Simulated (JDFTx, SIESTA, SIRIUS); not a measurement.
Programs and potentials compared: the equilibrium volume of 8 crystals

The same calculation (PBEsol, Γ-centred k mesh with a spacing near 0.25 Å⁻¹, Fermi-Dirac smearing of 0.05 eV, no spin-orbit coupling) was run on each cell with:

- A: SIESTA, PseudoDojo 0.4 standard (PBEsol files), converted to PSML, in atomic orbitals (DZP)
- B: JDFTx, PseudoDojo-SR-PBEsol-0.4.1-standard with smoothed tails, cutoffs 1088 to 1388 eV
- C: SIRIUS, all-electron FP-LAPW

Volumes are energy minima over scaled cells at fixed shape and fractions. Not every cell is the stable form of its formula. Spin polarisation and spin-orbit coupling are off unless named.

| crystal | A (Å³/atom) | B (Å³/atom) | C (Å³/atom) |
| --- | --- | --- | --- |
| C (Fd-3m) | 5.736 | 5.633 | 5.610 |
| BN (P6_3mc, 4 atoms) | 5.936 | 5.885 | 5.875 |
| MoS2 (R3m, 3 atoms) | 18.104 | 17.776 | 17.767 |
| MgO (Fm-3m) | 9.549 | 9.354 | 9.352 |
| TiAs (P6_3/mmc, 4 atoms) | 17.405 | 17.163 | 17.154 |
| CdS (F-43m) | 24.825 | 24.715 | 24.687 |
| BAs (F-43m) | 13.785 | 13.557 | 13.547 |
| Na2S (Fm-3m) | 23.184 | 22.927 | 22.898 |

**Question.** Which set-up lies closest to the all-electron result, and which farthest?

**Answer.** Closest is B (JDFTx, PseudoDojo-SR-PBEsol-0.4.1-standard with smoothed tails), farthest A (SIESTA, PseudoDojo 0.4 standard (PBEsol files), converted to PSML); B is the nearer of the two in 8 of 8 crystals. Against the all-electron result, the mean absolute deviation is A 1.54, B 0.13 %. The largest single deviation is +2.25 %, for C in A. The figures use the values as printed. The all-electron reference has errors of its own basis, so a deviation may be partly its. The functional is the same throughout, so these differences measure potentials, basis sets and numerical settings.

Wall-clock times with 2 to 4 atoms in the input, where recorded: PBEsol equation of state in SIESTA (8 runs), 3.5 to 37 min each. They ran on one thread of various AMD EPYC, Arm Neoverse and Intel Xeon processors. Each time covers all that its run computed. The hosts were shared, so the times are rough.
